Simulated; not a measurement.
Write the native input for the program that does the following.

- Task: relaxation of cell and atoms
- Functional: PBEsol
- Potentials or basis: built-in PAW
- Cutoff: 420 eV (not typed: the program's choice for these potentials)
- k mesh: 11 × 11 × 3
- Occupations: fermi-dirac, width 0.05 eV
- Spin: no spin polarisation
- Target pressure: 10 GPa
- Target pressure (GPa): 10

The system is NbRu3.

```
Ru Nb
1.0
     2.77506    0.00000    0.00000
    -1.38753    2.40327    0.00000
     0.00000    0.00000    9.01327
Ru Nb
3 1
Cartesian
  0.0000 1.6022 2.1190
  0.0000 1.6022 6.8943
  0.0000 0.0000 0.0000
  0.0000 0.0000 4.5066
```

The cell comes from a database or a generator and needn't be the stable form of this composition.

These files were run (other wordings do the same):

input.yaml

```yaml
crystal:
  lattice:
    - [2.7750604702, 0.0, 0.0]
    - [-1.3875302351, 2.4032728643, 0.0]
    - [0.0, 0.0, 9.013267]
  atoms:
    - { symbol: Ru, position: [0.3333333333, 0.6666666667, 0.235094] }
    - { symbol: Ru, position: [0.3333333333, 0.6666666667, 0.764906] }
    - { symbol: Ru, position: [0.0, 0.0, 0.0] }
    - { symbol: Nb, position: [0.0, 0.0, 0.5] }
hamiltonian:
  xc: pbesol
  pseudopotentials: { kind: paw }
kpoints:
  mp_grid: { grid: [11, 11, 3] }
scf:
  occupations: { method: fermi_dirac, width: 0.05 }
output:
  forces: true
  stress: true
  eigenvalues: true
relax:
  f_tol: 0.01
  max_steps: 40
  cell: { stress_tol: 0.05, p_target: 10.0 }
```

Potentials or basis: built-in PAW.

Run with:

```console
$ dft run input.yaml --threads 2 --pin off --max-ram 5632MiB --backend cpu --events-out ev --progress --plain --runs-dir out
```

Results of the run:

* Relaxed volume: 13.88 Å³/atom
* Relaxed cell: a = 2.698 Å, b = 2.698 Å, c = 8.805 Å, α = 90.00°, β = 90.00°, γ = 120.00°
* Space group after relaxing (to 0.05 Å): P-6m2 (No. 187)
* Energy change on relaxing (the enthalpy is what falls): -14.2 meV/atom
* Ionic steps: 8
* Pressure after relaxing: 10.0 GPa
* Band gap on the k mesh: none (metal or under the smearing width)

Caveat: the plane-wave basis is chosen anew once the cell has moved, so the energies of steps on either side of that aren't comparable; the PAW data sets come from PBE, with cores solved anew for the run's functional, which leaves a small shift of forces and pressure.

Wall time 28 s on 2 threads of Arm Neoverse V1, with other jobs on the host, peak memory 0.36 GiB.
